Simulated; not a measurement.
SnP under strains and displacements

Level of theory: DFT PBE, scalar-relativistic, plane waves, PAW.

Settings: cutoff 420 eV, Γ-centred mesh 14×14×14 on the computed 2-atom cell, Gaussian smearing of 0.10 eV; no spin polarisation.

Reference cell:

```yaml
crystal:
  lattice:
    - [0.00000, 2.77934, 2.77934]
    - [2.77934, 0.00000, 2.77934]
    - [2.77934, 2.77934, 0.00000]
  atoms:
    - { symbol: Sn, position: [0.50000, 0.50000, 0.50000] }
    - { symbol: P, position: [0.00000, 0.00000, 0.00000] }
```

Each variant moves atoms of this cell by the vectors given, if any (Å), and then applies a symmetric strain (tensor components, Cartesian axes). The reference cell isn't relaxed at this level. Energies are per atom at zero smearing, counted from the lowest variant. Pressure is positive in compression.

1. strain (xx yy zz yz xz xy, %) 3.82 3.82 3.82 0.00 0.00 0.00
2. strain (xx yy zz yz xz xy, %) 4.81 4.81 4.81 0.00 0.00 0.00
3. strain (xx yy zz yz xz xy, %) 4.96 4.96 4.96 0.00 0.00 0.00

| variant | ΔE (meV/atom) | P (GPa) | space group |
| --- | --- | --- | --- |
| 1 | 0.0 | -5.57 | Fm-3m |
| 2 | 26.7 | -6.77 | Fm-3m |
| 3 | 31.3 | -6.93 | Fm-3m |

Run times: 3 timed runs behind this (PBE single point; inputs of 2 atoms) took 3.2 to 4 s of wall time each, on one thread (processor not recorded). The program was a development build.
